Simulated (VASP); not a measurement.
# Sn2Pt (Fm-3m) in VASP: further runs, part 2 of 2

VASP 6.6.1.

## 4. Electric field gradients, PBE

The input, INCAR:

```
SYSTEM = Sn2Pt
ALGO = Normal ; EDIFF = 1E-8
ENCUT = 520 ; GGA = PE
ISIF = 2 ; ISMEAR = -1
LASPH = .TRUE. ; LCHARG = .FALSE.
LEFG = .TRUE. ; LREAL = .FALSE.
LWAVE = .FALSE. ; NBANDS = 26
NELM = 100 ; PREC = Accurate
SIGMA = 0.05
```

The input, KPOINTS:

```
k-points
0
G
  10 10 10
  0 0 0
```

The input, POSCAR:

```
Sn2Pt
1.0
    0.0000000000      3.2125000000      3.2125000000
    3.2125000000      0.0000000000      3.2125000000
    3.2125000000      3.2125000000      0.0000000000
Sn Pt
2 1
Direct
    0.2500000000      0.2500000000      0.2500000000
    0.7500000000      0.7500000000      0.7500000000
    0.0000000000      0.0000000000      0.0000000000
```

Potentials or basis: VASP PAW PBE potentials, release 64 (Sn_d, Pt).

On the command line:

```
> cat potpaw_PBE.64/Sn_d/POTCAR potpaw_PBE.64/Pt/POTCAR > POTCAR
> mpirun -np 1 vasp_std > vasp.out
```

OUTCAR:

```text
SYSTEM = Sn2Pt
   EDIFF = 1E-8
   ENCUT = 520
   GGA = PE
   ISIF = 2
   ISMEAR = -1
   LASPH = .TRUE.
   LREAL = .FALSE.
   NELM = 100
   PREC = Accurate

 ion  position               nearest neighbor table
   1  0.250  0.250  0.250-   3 2.78   3 2.78   3 2.78   3 2.78   2 3.21   2 3.21   2 3.21   2 3.21
                             2 3.21   2 3.21
   2  0.750  0.750  0.750-   3 2.78   3 2.78   3 2.78   3 2.78   1 3.21   1 3.21   1 3.21   1 3.21
                             1 3.21   1 3.21
   3  0.000  0.000  0.000-   2 2.78   2 2.78   2 2.78   1 2.78   1 2.78   1 2.78   2 2.78   1 2.78

  LATTYP: Found a face centered cubic cell.
 ALAT       =     6.4250000000

  Lattice vectors:

 A1 = (   0.0000000000,   3.2125000000,   3.2125000000)
 A2 = (   3.2125000000,   0.0000000000,   3.2125000000)
 A3 = (   3.2125000000,   3.2125000000,   0.0000000000)

Analysis of symmetry for initial positions (statically):
=====================================================================
 Subroutine PRICEL returns:
 Original cell was already a primitive cell.

 Routine SETGRP: Setting up the symmetry group for a
 face centered cubic supercell.

 Subroutine GETGRP returns: Found 48 space group operations
 (whereof 48 operations were pure point group operations)
 out of a pool of 48 trial point group operations.

The static configuration has the point symmetry O_h .

Analysis of symmetry for dynamics (positions and initial velocities):
=====================================================================
 Subroutine PRICEL returns:
 Original cell was already a primitive cell.

 Routine SETGRP: Setting up the symmetry group for a
 face centered cubic supercell.

[... 856 lines left out ...]
     26      18.9319      0.00000

 [... further k-points ...]

------------------------ aborting loop because EDIFF is reached ----------------------------------------

  FORCE on cell =-STRESS in cart. coord.  units (eV):
  Direction    XX          YY          ZZ          XY          YZ          ZX
  --------------------------------------------------------------------------------------
  -------------------------------------------------------------------------------------
  Total        2.6594475      2.6594475      2.6594475     -0.0000000      0.0000000     -0.0000000
  in kB       64.2602789     64.2602789     64.2602789     -0.0000000      0.0000000     -0.0000000
  external PRESSURE =      64.2602789 kB  Pullay stress =       0.0000000 kB

 VOLUME and BASIS-vectors are now :
 -----------------------------------------------------------------------------
  energy-cutoff  :      520.00
  volume of cell :       66.31
      direct lattice vectors                 reciprocal lattice vectors
     0.000000000  3.212500000  3.212500000    -0.155642023  0.155642023  0.155642023
     3.212500000  0.000000000  3.212500000     0.155642023 -0.155642023  0.155642023
     3.212500000  3.212500000  0.000000000     0.155642023  0.155642023 -0.155642023

 POSITION                                       TOTAL-FORCE (eV/Angst)
 -----------------------------------------------------------------------------------
      1.60625      1.60625      1.60625         0.000000     -0.000000      0.000000
      4.81875      4.81875      4.81875        -0.000000     -0.000000     -0.000000
      0.00000      0.00000      0.00000        -0.000000      0.000000     -0.000000
 -----------------------------------------------------------------------------------
    total drift:                                0.000000      0.000000      0.000000

  FREE ENERGIE OF THE ION-ELECTRON SYSTEM (eV)
  ---------------------------------------------------
  free  energy   TOTEN  =       -15.0530148845 eV

  energy  without entropy=      -15.0452354863  energy(sigma->0) =      -15.04912519

 Electric field gradients (V/A^2)
---------------------------------------------------------------------
 ion       V_xx      V_yy      V_zz      V_xy      V_xz      V_yz
---------------------------------------------------------------------
   1       0.000    -0.000     0.000    -0.001    -0.001    -0.001
   2       0.000    -0.000     0.000    -0.001    -0.001    -0.001
   3      -0.000     0.000    -0.000    -0.000    -0.000    -0.000
---------------------------------------------------------------------

 Electric field gradients after diagonalization (V/A^2)
 (convention: |V_zz| > |V_xx| > |V_yy|)
----------------------------------------------------------------------
 ion       V_xx      V_yy      V_zz     asymmetry (V_yy - V_xx)/ V_zz
----------------------------------------------------------------------
   1       0.001     0.001    -0.002       0.000
   2       0.001     0.001    -0.002       0.000
   3       0.000     0.000    -0.000       0.000
----------------------------------------------------------------------

           NMR quadrupolar parameters

 Cq : quadrupolar parameter    Cq=e*Q*V_zz/h
 eta: asymmetry parameters     (V_yy - V_xx)/ V_zz
 Q  : nuclear electric quadrupole moment in mb (millibarn)
----------------------------------------------------------------------
 ion       Cq(MHz)       eta       Q (mb)
----------------------------------------------------------------------
   1      -0.000       0.000       1.000
   2      -0.000       0.000       1.000
   3      -0.000       0.000       1.000
----------------------------------------------------------------------
```

OSZICAR:

```text
N       E                     dE             d eps       ncg     rms          rms(c)
DAV:   1     0.349580396484E+03    0.34958E+03   -0.18961E+04  2492   0.226E+03
DAV:   2     0.245117519591E+02   -0.32507E+03   -0.31556E+03  2484   0.522E+02
DAV:   3    -0.140762969594E+02   -0.38588E+02   -0.37947E+02  2712   0.157E+02
DAV:   4    -0.154000247013E+02   -0.13237E+01   -0.13180E+01  2902   0.309E+01
DAV:   5    -0.154396109747E+02   -0.39586E-01   -0.39580E-01  3272   0.533E+00    0.803E+00
DAV:   6    -0.151568229486E+02    0.28279E+00   -0.11905E+00  2546   0.710E+00    0.380E+00
DAV:   7    -0.150771491460E+02    0.79674E-01   -0.16404E-01  3182   0.385E+00    0.235E+00
DAV:   8    -0.150523094257E+02    0.24840E-01   -0.58577E-02  2788   0.192E+00    0.242E-01
DAV:   9    -0.150525514804E+02   -0.24205E-03   -0.46375E-03  3014   0.777E-01    0.155E-01
DAV:  10    -0.150529390588E+02   -0.38758E-03   -0.95163E-04  2546   0.248E-01    0.418E-02
DAV:  11    -0.150530017978E+02   -0.62739E-04   -0.85213E-05  2620   0.776E-02    0.926E-03
DAV:  12    -0.150530141858E+02   -0.12388E-04   -0.22381E-05  2622   0.405E-02    0.879E-03
DAV:  13    -0.150530148845E+02   -0.69877E-06   -0.38183E-06  2690   0.949E-03    0.773E-04
DAV:  14    -0.150530148264E+02    0.58094E-07   -0.12214E-07  2670   0.231E-03    0.515E-04
DAV:  15    -0.150530148653E+02   -0.38837E-07   -0.10000E-08  2050   0.716E-04    0.978E-05
DAV:  16    -0.150530148765E+02   -0.11178E-07   -0.21517E-09  1718   0.391E-04    0.312E-05
DAV:  17    -0.150530148845E+02   -0.80554E-08   -0.49553E-10  1308   0.218E-04
   1 F= -.15053015E+02 E0= -.15049125E+02  d E =-.777940E-02
```

stdout:

```text
POSCAR found type information on POSCAR SnPt
 POSCAR found :  2 types and       3 ions
 scaLAPACK will be used
 LDA part: xc-table for (Slater+PW92), standard interpolation
 POSCAR, INCAR and KPOINTS ok, starting setup
 FFT: planning ... GRIDC
 FFT: planning ... GRID_SOFT
 FFT: planning ... GRID
 WAVECAR not read
 entering main loop
ion   1

ion   2

ion   3
```

Run time: 43 s. Hardware: 1 thread of Intel Xeon 6975P-C (Granite Rapids), shared host; peak memory 0.24 GiB.

Results:

```yaml
Free_energy: -15.0530 eV
Pressure: 6.4 GPa
Band_gap_on_the_k_mesh: none (metal or under the smearing width)
```

Levels at points of the mesh, in eV from the Fermi level:
| k point | band 17 | band 18 | band 19 | band 20 | band 21 | band 22 |
| --- | --- | --- | --- | --- | --- | --- |
| (0.00, 0.00, 0.00) | -2.90 | 2.39 | 2.39 | 2.39 | 2.71 | 2.71 |
| (0.50, 0.00, 0.00) | -3.63 | -0.70 | -0.70 | 0.74 | 0.98 | 2.76 |
| (0.50, 0.50, 0.00) | -3.56 | -3.43 | -3.43 | -0.57 | 2.10 | 7.13 |

Electric field gradients, principal values (V/Å²):
```tsv
atom	Vxx	Vyy	Vzz
1 Sn	0.001	0.001	-0.002
2 Sn	0.001	0.001	-0.002
3 Pt	0.000	0.000	0.000
```

The run has no spin-orbit coupling, so splittings on Pt are missing.
